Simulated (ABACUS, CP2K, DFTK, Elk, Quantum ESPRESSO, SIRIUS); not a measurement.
**Cost and result for the bulk modulus of HfC**

Symmetry: Fm-3m, No. 225, cubic system. The conventional cell has a = 4.650 Å, b = 4.650 Å, c = 4.650 Å, α = 90.00°, β = 90.00°, γ = 90.00°. Around Hf (site symmetry m-3m) lie 6 C at 2.33 Å. C (site symmetry m-3m) has 6 Hf at 2.33 Å as nearest neighbours.

| rung | level | program and potentials | cutoff (eV) | k mesh | smearing | core time | chip | bulk modulus (GPa) | notes |
| --- | --- | --- | --- | --- | --- | --- | --- | --- | --- |
| GGA | PBEsol | Quantum ESPRESSO, GBRV 1.5 PBEsol | 612 | 10 × 10 × 10 | fermi-dirac 0.05 | 98 s | Arm Neoverse V2 | 252.5 | - |
| LDA | LDA | Quantum ESPRESSO, GBRV 1.5 LDA | 612 | 10 × 10 × 10 | fermi-dirac 0.05 | 100 s | Arm Neoverse V2 | 265.2 | - |
| GGA | PBEsol | ABACUS, PseudoDojo NC SR 0.4.1 PBEsol standard, plane waves | 1116 | 10 × 10 × 10 | fermi-dirac 0.05 | - | Intel Xeon Platinum 8488C Sapphire Rapids | 251.3 | - |
| GGA | PBEsol | DFTK, PseudoDojo SR PBEsol 0.4.1 standard (PBEsol) | 1116 | 10 × 10 × 10 | fermi-dirac 0.05 | - | Intel Xeon 6975P-C Granite Rapids | 251.2 | - |
| LDA | LDA | Elk, all-electron APW+lo, large basis | - | 10 × 10 × 10 | fermi-dirac 0.05 | - | Arm Neoverse V2 | (a) | - |
| GGA | PBEsol | CP2K, POTENTIAL_UZH Hf GTH-PBE-q12, C GTH-PBE-q4; TZVP-MOLOPT-PBE-GTH basis | - | 10 × 10 × 10 | fermi-dirac 0.05 | - | Arm Neoverse V2 | 248.5 | atomic basis; potentials made for PBE |
| GGA | PBEsol | Elk, all-electron APW+lo, large basis | - | 10 × 10 × 10 | fermi-dirac 0.05 | - | Arm Neoverse V2 | 248.0 | - |
| GGA | PBEsol | DFTK, PseudoDojo 0.4 stringent (PBEsol) | 1796 | 6 × 6 × 6 | fermi-dirac 0.05 | - | AMD EPYC 7R43 Zen 3 | 248.2 | coarse mesh |
| GGA | PBEsol | SIRIUS, all-electron FP-LAPW, apw+lo standard | - | 10 × 10 × 10 | fermi-dirac 0.05 | - | Intel Xeon Platinum 8175M Skylake/Cascade Lake | (b) | - |
| GGA + dispersion | PBE+D3(BJ) | SIRIUS, all-electron FP-LAPW, apw+lo standard | - | 10 × 10 × 10 | fermi-dirac 0.05 | - | AMD EPYC 7R43 Zen 3 | 241.2 | - |
| GGA | PBE | SIRIUS, all-electron FP-LAPW, apw+lo standard | - | 10 × 10 × 10 | fermi-dirac 0.05 | - | AMD EPYC 7R43 Zen 3 | 233.1 | - |
| GGA + dispersion | PBE+D4 | SIRIUS, all-electron FP-LAPW, apw+lo standard | - | 10 × 10 × 10 | fermi-dirac 0.05 | - | AMD EPYC 7R43 Zen 3 | (c) | - |

Times are single runs on shared hosts, so they are rough; meshes, cutoffs and the tasks' sizes weigh on the time. Task: equation of state. All rows: no spin polarisation. Smearing widths are in eV. The cell comes from a database and isn't always the measured one. For a metal such meshes aren't converged. Meshes differ between rows, which moves values too. Meshes are those of the run's cell of 2 atoms unless a note names another. Runs on faulty files, with rough fits or with known faults for this quantity aren't shown. No row holds spin-orbit coupling.

Question: Estimate the values left out from the other rows.

Answer: (a) 261.3 GPa; (b) 247.5 GPa; (c) 238.5 GPa.

Quantum ESPRESSO was version 7.5.
